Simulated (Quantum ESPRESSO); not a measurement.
# TaRu (Cmmm) in Quantum ESPRESSO: further runs

Runs on TaRu. Level: PBEsol. Tasks: Wannier functions.

All numbers are computed with Quantum ESPRESSO 7.5; they aren't measurements. Logs are shortened: lines on timing, memory, paths and dates and some standing lists are left out, and cuts for length are marked.

## Step 1: The structure

The structure is orthorhombic, space group Cmmm (No. 65). Conventional cell: a = 3.308 Å, b = 4.683 Å, c = 4.162 Å, α = 90.00°, β = 90.00°, γ = 90.00°. Around Ta (site symmetry mmm) lie 4 Ru at 2.66 Å and 4 Ta at 2.87 Å. Ru (site symmetry mmm) has 4 Ta at 2.66 Å and 4 Ru at 2.87 Å as nearest neighbours.

The cell comes from a database or a generator and needn't be the stable form of this composition.

## Step 2: Wannier functions, PBEsol

pw.in reads:

```
&CONTROL
  calculation = 'scf'
  prefix = 'pwscf'
  outdir = './tmp'
  pseudo_dir = './pseudo'
  tprnfor = .true.
  tstress = .true.
  disk_io = 'low'
/
&SYSTEM
  ibrav = 0
  celldm(1) = 8
  nat = 2
  ntyp = 2
  ecutwfc = 56
  ecutrho = 448
  nbnd = 22
  occupations = 'smearing'
  smearing = 'fd'
  degauss = 0.00367493
/
&ELECTRONS
  conv_thr = 4d-10
  electron_maxstep = 120
  mixing_beta = 0.5
/
ATOMIC_SPECIES
Ta   180.9479 ta_pbesol_v1.uspp.F.UPF
Ru   101.0700 ru_pbesol_v1.2.uspp.F.UPF
CELL_PARAMETERS alat
  0.3907296945898  -0.5531259074829   0.0000000000000
  0.3907296945898   0.5531259074829   0.0000000000000
  0.0000000000000   0.0000000000000   0.9832299356054
ATOMIC_POSITIONS crystal
Ta     0.5000000000    0.5000000000    0.5000000000
Ru     0.0000000000    0.0000000000    0.0000000000
K_POINTS automatic
8 8 6 0 0 0
```

nscf.in reads:

```
&CONTROL
  calculation = 'nscf'
  prefix = 'pwscf'
  outdir = './tmp'
  pseudo_dir = './pseudo'
  disk_io = 'low'
/
&SYSTEM
  ibrav = 0
  celldm(1) = 8
  nat = 2
  ntyp = 2
  ecutwfc = 56
  ecutrho = 448
  nbnd = 37
  occupations = 'smearing'
  smearing = 'fd'
  degauss = 0.00367493
  nosym = .true.
  noinv = .true.
/
&ELECTRONS
  conv_thr = 1d-09
  electron_maxstep = 120
  mixing_beta = 0.5
  diago_full_acc = .true.
  startingwfc = 'random'
/
ATOMIC_SPECIES
Ta   180.9479 ta_pbesol_v1.uspp.F.UPF
Ru   101.0700 ru_pbesol_v1.2.uspp.F.UPF
CELL_PARAMETERS alat
  0.3907296945898  -0.5531259074829   0.0000000000000
  0.3907296945898   0.5531259074829   0.0000000000000
  0.0000000000000   0.0000000000000   0.9832299356054
ATOMIC_POSITIONS crystal
Ta     0.5000000000    0.5000000000    0.5000000000
Ru     0.0000000000    0.0000000000    0.0000000000
K_POINTS crystal
144
  0.00000000   0.00000000   0.00000000 6.94444444e-03
  0.00000000   0.00000000   0.25000000 6.94444444e-03
  0.00000000   0.00000000   0.50000000 6.94444444e-03
  0.00000000   0.00000000   0.75000000 6.94444444e-03
  0.00000000   0.16666667   0.00000000 6.94444444e-03
  0.00000000   0.16666667   0.25000000 6.94444444e-03
[... 136 lines left out ...]
  0.83333333   0.83333333   0.50000000 6.94444444e-03
  0.83333333   0.83333333   0.75000000 6.94444444e-03
```

pw2wan.in reads:

```
&INPUTPP
  prefix = 'pwscf'
  outdir = './tmp'
  seedname = 'w'
  write_mmn = .true.
  write_amn = .true.
/
```

bands.in reads:

```
&CONTROL
  calculation = 'bands'
  prefix = 'pwscf'
  outdir = './tmp'
  pseudo_dir = './pseudo'
  disk_io = 'low'
/
&SYSTEM
  ibrav = 0
  celldm(1) = 8
  nat = 2
  ntyp = 2
  ecutwfc = 56
  ecutrho = 448
  nbnd = 37
  occupations = 'smearing'
  smearing = 'fd'
  degauss = 0.00367493
/
&ELECTRONS
  conv_thr = 1d-08
  electron_maxstep = 120
  mixing_beta = 0.5
  diago_full_acc = .true.
  startingwfc = 'random'
/
ATOMIC_SPECIES
Ta   180.9479 ta_pbesol_v1.uspp.F.UPF
Ru   101.0700 ru_pbesol_v1.2.uspp.F.UPF
CELL_PARAMETERS alat
  0.3907296945898  -0.5531259074829   0.0000000000000
  0.3907296945898   0.5531259074829   0.0000000000000
  0.0000000000000   0.0000000000000   0.9832299356054
ATOMIC_POSITIONS crystal
Ta     0.5000000000    0.5000000000    0.5000000000
Ru     0.0000000000    0.0000000000    0.0000000000
K_POINTS crystal
72
  0.00000000   0.00000000   0.00000000 1
  0.04163900   0.04163900   0.00000000 1
  0.08327800   0.08327800   0.00000000 1
  0.12491700   0.12491700   0.00000000 1
  0.16655600   0.16655600   0.00000000 1
  0.20819500   0.20819500   0.00000000 1
[... 64 lines left out ...]
 -0.43750000   0.43750000   0.50000000 1
 -0.50000000   0.50000000   0.50000000 1
```

w.win reads:

```
num_wann = 18
num_bands = 29
guiding_centres = true
dis_froz_max = 22.48
dis_num_iter = 600
dis_mix_ratio = 0.5
dis_conv_tol = 1.0d-9
num_iter = 1200
search_shells = 100
kmesh_tol = 1.0d-4
conv_tol = 1.0d-8
conv_window = 4
num_print_cycles = 200
fermi_energy = 20.4812
bands_plot = true
write_hr = true
mp_grid = 6 6 4
exclude_bands = 1-8
begin projections
Ta: s;p;d
Ru: s;p;d
end projections
begin unit_cell_cart
ang
  1.6541220000  -2.3416130000   0.0000000000
  1.6541220000   2.3416130000   0.0000000000
  0.0000000000   0.0000000000   4.1624230000
end unit_cell_cart
begin atoms_frac
Ta   0.5000000000   0.5000000000   0.5000000000
Ru   0.0000000000   0.0000000000   0.0000000000
end atoms_frac
begin kpoint_path
G   0.0000000000   0.0000000000   0.0000000000  X   0.3747512320   0.3747512320   0.0000000000
X   0.3747512320   0.3747512320   0.0000000000  S   0.0000000000   0.5000000000   0.0000000000
S   0.0000000000   0.5000000000   0.0000000000  R   0.0000000000   0.5000000000   0.5000000000
R   0.0000000000   0.5000000000   0.5000000000  A   0.3747512320   0.3747512320   0.5000000000
A   0.3747512320   0.3747512320   0.5000000000  Z   0.0000000000   0.0000000000   0.5000000000
Z   0.0000000000   0.0000000000   0.5000000000  G   0.0000000000   0.0000000000   0.0000000000
G   0.0000000000   0.0000000000   0.0000000000  Y  -0.5000000000   0.5000000000   0.0000000000
Y  -0.5000000000   0.5000000000   0.0000000000  X1  -0.3747512320   0.6252487680   0.0000000000
X1  -0.3747512320   0.6252487680   0.0000000000  A1  -0.3747512320   0.6252487680   0.5000000000
A1  -0.3747512320   0.6252487680   0.5000000000  T  -0.5000000000   0.5000000000   0.5000000000
T  -0.5000000000   0.5000000000   0.5000000000  Y  -0.5000000000   0.5000000000   0.0000000000
Z   0.0000000000   0.0000000000   0.5000000000  T  -0.5000000000   0.5000000000   0.5000000000
end kpoint_path
bands_num_points = 9
begin kpoints
  0.00000000   0.00000000   0.00000000
  0.00000000   0.00000000   0.25000000
  0.00000000   0.00000000   0.50000000
  0.00000000   0.00000000   0.75000000
  0.00000000   0.16666667   0.00000000
  0.00000000   0.16666667   0.25000000
[... 136 lines left out ...]
  0.83333333   0.83333333   0.50000000
  0.83333333   0.83333333   0.75000000
end kpoints
```

Potentials or basis: GBRV 1.5 PBEsol.

Run with:

```sh
$ OMP_NUM_THREADS=1 pw.x -in pw.in > pw.out
$ OMP_NUM_THREADS=1 pw.x -in nscf.in > nscf.out
$ wannier90.x -pp w
$ OMP_NUM_THREADS=1 pw2wannier90.x -in pw2wan.in > pw2wan.out
$ wannier90.x w
$ OMP_NUM_THREADS=1 pw.x -in bands.in > bands.out
```

pw.out:

```text
This program is part of the open-source Quantum ESPRESSO suite
     for quantum simulation of materials; please cite
[... 9 lines left out ...]
     --------------------
     sticks:   dense  smooth     PW     G-vecs:    dense   smooth      PW
     Sum         981     487    165                34769    12295    2329

     Using Slab Decomposition

     bravais-lattice index     =            0
     lattice parameter (alat)  =       8.0000  a.u.
     unit-cell volume          =     217.5983 (a.u.)^3
     number of atoms/cell      =            2
     number of atomic types    =            2
     number of electrons       =        29.00
     number of Kohn-Sham states=           22
     kinetic-energy cutoff     =      56.0000  Ry
     charge density cutoff     =     448.0000  Ry
     scf convergence threshold =      4.0E-10
     mixing beta               =       0.5000
     number of iterations used =            8  plain     mixing
     Exchange-correlation= SLA  PW   PSX  PSC
                           (   1   4  10   8   0   0   0)

     celldm(1)=   8.000000  celldm(2)=   0.000000  celldm(3)=   0.000000
     celldm(4)=   0.000000  celldm(5)=   0.000000  celldm(6)=   0.000000

     crystal axes: (cart. coord. in units of alat)
               a(1) = (   0.390730  -0.553126   0.000000 )
               a(2) = (   0.390730   0.553126   0.000000 )
               a(3) = (   0.000000   0.000000   0.983230 )

     reciprocal axes: (cart. coord. in units 2 pi/alat)
               b(1) = (  1.279657 -0.903953  0.000000 )
               b(2) = (  1.279657  0.903953 -0.000000 )
               b(3) = ( -0.000000  0.000000  1.017056 )

     PseudoPot. # 1 for Ta read from file:
     ta_pbesol_v1.uspp.F.UPF
     Pseudo is Ultrasoft + core correction, Zval = 13.0
     Generated by new atomic code, or converted to UPF format
     Using radial grid of  921 points,  7 beta functions with:
                l(1) =   0
                l(2) =   0
                l(3) =   1
                l(4) =   1
                l(5) =   2
                l(6) =   2
                l(7) =   3
     Q(r) pseudized with  6 coefficients,  rinner =    1.300   1.300   1.300
                                                       1.300   1.300   1.300
                                                       1.300

     PseudoPot. # 2 for Ru read from file:
     ru_pbesol_v1.2.uspp.F.UPF
     Pseudo is Ultrasoft + core correction, Zval = 16.0
     Generated by new atomic code, or converted to UPF format
     Using radial grid of  967 points,  6 beta functions with:
                l(1) =   0
                l(2) =   0
                l(3) =   1
                l(4) =   1
                l(5) =   2
                l(6) =   2
     Q(r) pseudized with  8 coefficients,  rinner =    1.300   1.300   1.300
                                                       1.300   1.300

     atomic species   valence    mass     pseudopotential
     Ta               13.00   180.94790     Ta( 1.00)
     Ru               16.00   101.07000     Ru( 1.00)

      8 Sym. Ops., with inversion, found

   Cartesian axes

     site n.     atom                  positions (alat units)
         1        Ta     tau(   1) = (   0.3907297   0.0000000   0.4916150  )
         2        Ru     tau(   2) = (   0.0000000   0.0000000   0.0000000  )

     number of k points=    84  Fermi-Dirac smearing, width (Ry)=  0.0037
                       cart. coord. in units 2pi/alat
        k(    1) = (   0.0000000   0.0000000   0.0000000), wk =   0.0052083
        k(    2) = (   0.0000000   0.0000000   0.1695093), wk =   0.0104167
        k(    3) = (   0.0000000   0.0000000   0.3390187), wk =   0.0104167
        k(    4) = (   0.0000000   0.0000000  -0.5085280), wk =   0.0052083
        k(    5) = (   0.1599571   0.1129942   0.0000000), wk =   0.0208333
        k(    6) = (   0.1599571   0.1129942   0.1695093), wk =   0.0416667
[... 76 lines left out ...]
        k(   83) = (  -1.2796570   0.0000000   0.3390187), wk =   0.0104167
        k(   84) = (  -1.2796570   0.0000000  -0.5085280), wk =   0.0052083

     Dense  grid:    34769 G-vectors     FFT dimensions: (  40,  40,  54)

     Smooth grid:    12295 G-vectors     FFT dimensions: (  25,  25,  40)

     Initial potential from superposition of free atoms

     starting charge      27.9990, renormalised to      29.0000

     negative rho (up, down):  1.700E-01 0.000E+00
     Starting wfcs are   26 randomized atomic wfcs

     Self-consistent Calculation

     iteration #  1     ecut=    56.00 Ry     beta= 0.50
     Davidson diagonalization with overlap
     ethr =  1.00E-02,  avg # of iterations =  3.2

     negative rho (up, down):  1.699E-01 0.000E+00
[... 85 lines left out ...]
     iteration # 11     ecut=    56.00 Ry     beta= 0.50
     Davidson diagonalization with overlap
     ethr =  3.53E-12,  avg # of iterations =  2.5

     negative rho (up, down):  1.715E-01 0.000E+00

     End of self-consistent calculation

          k = 0.0000 0.0000 0.0000 (  1567 PWs)   bands (ev):

   -52.1346 -47.4292 -22.2493 -22.0512 -21.8779 -13.9729 -13.5421 -13.3968
    12.2573  15.0330  16.8396  17.8209  18.8784  20.1522  20.1818  21.4703
    22.9350  24.0236  24.1996  26.5066  31.5932  33.0823
[... 273 lines left out ...]
   -52.1260 -47.4172 -22.2182 -22.0706 -21.9331 -14.0095 -13.6167 -13.5470
    14.0872  15.8162  17.7026  18.4433  18.5895  18.9173  19.9074  20.2277
    21.7166  22.8022  23.6087  24.4531  34.0056  36.4642

          k = 0.0000-0.2260-0.5085 (  1546 PWs)   bands (ev):

   -52.1256 -47.4179 -22.2114 -22.0694 -21.9331 -14.0284 -13.6215 -13.5466
    14.8534  15.6661  17.8616  18.4162  19.0474  19.1816  19.2017  20.1401
    21.1019  22.5891  22.7497  24.2631  35.5925  35.7369

          k = 0.6398 0.0000 0.0000 (  1553 PWs)   bands (ev):
[... 109 lines left out ...]
   -52.1078 -47.3828 -22.1961 -22.1255 -22.0646 -13.9491 -13.8987 -13.7606
    15.4183  16.5420  17.1226  18.1104  18.1200  18.9355  19.9924  21.5777
    22.0837  23.1786  23.2571  25.2821  34.7029  34.8862

          k = 0.0000-0.4520-0.5085 (  1538 PWs)   bands (ev):

   -52.1075 -47.3834 -22.1908 -22.1242 -22.0646 -13.9646 -13.8988 -13.7658
    15.9832  16.5562  17.6113  18.1946  18.7774  18.8985  18.9205  21.3964
    22.0450  22.0958  23.1023  24.9367  34.5477  35.5764

          k = 0.9597-0.0000 0.0000 (  1532 PWs)   bands (ev):
[... 13 lines left out ...]
   -52.0876 -47.3446 -22.2199 -22.1905 -22.1756 -14.2269 -13.9885 -13.8677
    16.3834  16.4917  16.7825  17.7792  17.9106  19.2093  21.5509  21.7654
    23.8600  23.8771  27.8605  29.0553  29.7644  30.2618

          k = 0.9597-0.0000-0.5085 (  1554 PWs)   bands (ev):

   -52.0875 -47.3448 -22.2209 -22.1899 -22.1777 -14.2285 -13.9829 -13.8705
    16.9346  17.1275  17.2034  17.2996  17.6706  18.1192  21.4249  21.8410
    23.7159  23.9047  28.4244  28.7268  30.2860  30.8348

          k =-0.1600-0.7910 0.0000 (  1533 PWs)   bands (ev):
[... 37 lines left out ...]
   -52.0897 -47.3483 -22.1937 -22.1799 -22.1734 -14.2355 -13.9006 -13.8892
    16.1261  16.3201  16.4539  17.7493  18.0961  20.1606  20.4869  22.4689
    22.7042  24.4438  24.9962  26.2385  31.5544  33.4689

          k = 0.0000-0.6780-0.5085 (  1542 PWs)   bands (ev):

   -52.0894 -47.3488 -22.1932 -22.1785 -22.1694 -14.2368 -13.9061 -13.9028
    16.6590  16.6728  17.2279  17.3414  18.5201  19.2615  20.1510  21.6368
    22.1559  24.6814  24.9281  25.8787  32.0584  33.8846

          k =-1.2797 0.0000 0.0000 (  1502 PWs)   bands (ev):

   -52.0829 -47.3326 -22.2487 -22.2068 -22.1747 -14.3638 -13.9402 -13.8259
    14.9802  15.1278  15.3979  16.3886  20.9940  21.5789  22.3726  23.5597
    24.5092  25.7477  27.0400  28.0078  29.1822  30.0555

          k =-1.2797 0.0000 0.1695 (  1530 PWs)   bands (ev):

   -52.0827 -47.3331 -22.2480 -22.2053 -22.1711 -14.3662 -13.9460 -13.8389
    15.3110  15.3719  15.5979  16.7114  20.0087  21.5909  21.7146  24.0380
    24.1014  24.6609  27.0111  29.1898  29.1921  29.6053

          k =-1.2797 0.0000 0.3390 (  1534 PWs)   bands (ev):

   -52.0821 -47.3339 -22.2464 -22.2023 -22.1638 -14.3708 -13.9574 -13.8648
    15.9760  16.1639  16.1792  17.6028  18.5471  20.2954  21.6150  21.9085
    22.9088  26.3458  26.9531  28.2843  29.0827  30.8147

          k =-1.2797 0.0000-0.5085 (  1544 PWs)   bands (ev):

   -52.0819 -47.3344 -22.2456 -22.2008 -22.1602 -14.3732 -13.9632 -13.8777
    16.3768  16.8251  16.8642  17.5441  18.4173  19.3876  20.6332  21.6273
    22.2136  26.9240  27.2849  28.0081  28.8397  30.7847

     the Fermi energy is    20.4812 ev

!    total energy              =    -336.01590605 Ry
     estimated scf accuracy    <          3.9E-10 Ry
     smearing contrib. (-TS)   =      -0.00145143 Ry
     internal energy E=F+TS    =    -336.01445462 Ry

     The total energy is F=E-TS. E is the sum of the following terms:
     one-electron contribution =     -60.01534258 Ry
     hartree contribution      =      47.16693453 Ry
     xc contribution           =     -67.76019707 Ry
     ewald contribution        =    -255.40584950 Ry

     convergence has been achieved in  11 iterations

     negative rho (up, down):  1.715E-01 0.000E+00

     Forces acting on atoms (cartesian axes, Ry/au):

     atom    1 type  1   force =     0.00000000    0.00000000    0.00000000
     atom    2 type  2   force =     0.00000000    0.00000000    0.00000000

     Total force =     0.000000     Total SCF correction =     0.000000

     Computing stress (Cartesian axis) and pressure

     negative rho (up, down):  1.715E-01 0.000E+00
          total   stress  (Ry/bohr**3)                   (kbar)     P=      -89.80
  -0.00056152  -0.00000000   0.00000000          -82.60       -0.00        0.00
   0.00000000  -0.00064917   0.00000000            0.00      -95.50        0.00
   0.00000000   0.00000000  -0.00062068            0.00        0.00      -91.31

=------------------------------------------------------------------------------=
   JOB DONE.
=------------------------------------------------------------------------------=
```

Run time: 5.8 min. Hardware: 1 thread of Intel Xeon Platinum 8259CL at 2.50GHz (Skylake/Cascade Lake), shared host; peak memory 0.3 GiB.

Results:

| Item | Value |
| --- | --- |
| Free energy | -4571.7293 eV |
| Pressure | -9.0 GPa |
| Band gap on the k mesh | none (metal or under the smearing width) |
| Total Wannier spread | 22.39 Å² over 18 functions |
| RMS miss of the Wannier bands | 0.013 eV |

Stress tensor (GPa, compression positive):
```
-8.26  0.00  0.00
 0.00 -9.55  0.00
 0.00  0.00 -9.13
```

Levels at the corners of the path, in eV from the Fermi level:
```csv
point,band 12,band 13,band 14,band 15,band 16,band 17
Γ,-2.66,-1.60,-0.33,-0.30,0.99,2.45
X,-3.71,-1.54,1.26,1.56,2.45,2.97
S,-2.63,-1.87,-1.52,-0.74,0.01,2.85
R,-3.05,-0.29,0.59,0.87,1.22,2.33
A,-3.18,-2.81,-2.36,0.94,1.36,3.24
Z,-1.88,-1.32,-1.02,-0.72,-0.49,0.06
Γ,-2.66,-1.60,-0.33,-0.30,0.99,2.45
Y,-4.09,0.51,1.10,1.89,3.08,4.03
X1,-3.71,-1.54,1.26,1.56,2.45,2.97
A1,-3.18,-2.81,-2.36,0.94,1.36,3.24
T,-2.94,-2.06,-1.09,0.15,1.15,1.73
Y,-4.09,0.51,1.10,1.89,3.08,4.03
Z,-1.88,-1.32,-1.02,-0.72,-0.49,0.06
T,-2.94,-2.06,-1.09,0.15,1.15,1.73
```

Wannier functions:
```tsv
function	nearest atom	distance (Å)	spread (Å²)	on-site energy from the reference level (eV)
1	1 Ta	0.92	1.45	7.78
2	1 Ta	0.92	1.45	7.78
3	1 Ta	0.92	1.44	7.76
4	1 Ta	0.92	1.45	7.78
5	1 Ta	0.00	1.05	3.64
6	1 Ta	0.00	1.04	3.76
7	1 Ta	0.92	1.45	7.78
8	1 Ta	0.92	1.44	7.76
9	1 Ta	0.00	1.07	3.22
10	2 Ru	0.79	1.25	6.37
11	2 Ru	0.72	1.43	7.07
12	2 Ru	0.79	1.25	6.37
13	2 Ru	0.72	1.43	7.07
14	2 Ru	0.72	1.43	7.07
15	2 Ru	0.00	0.76	-0.21
16	2 Ru	0.00	0.77	-0.19
17	2 Ru	0.72	1.43	7.07
18	2 Ru	0.00	0.81	-0.57
```

Parts of the spread (Å²): invariant 18.28, diagonal 0.003, off-diagonal 4.10, total 22.39. Against the direct bands the interpolation misses by 13 meV (root mean square) and 92 meV at most, for states up to 1 eV over the reference level.

Caveat: spin-orbit coupling is left out, which moves the levels of the heavy elements.

(Continued in part 2 of 3.)
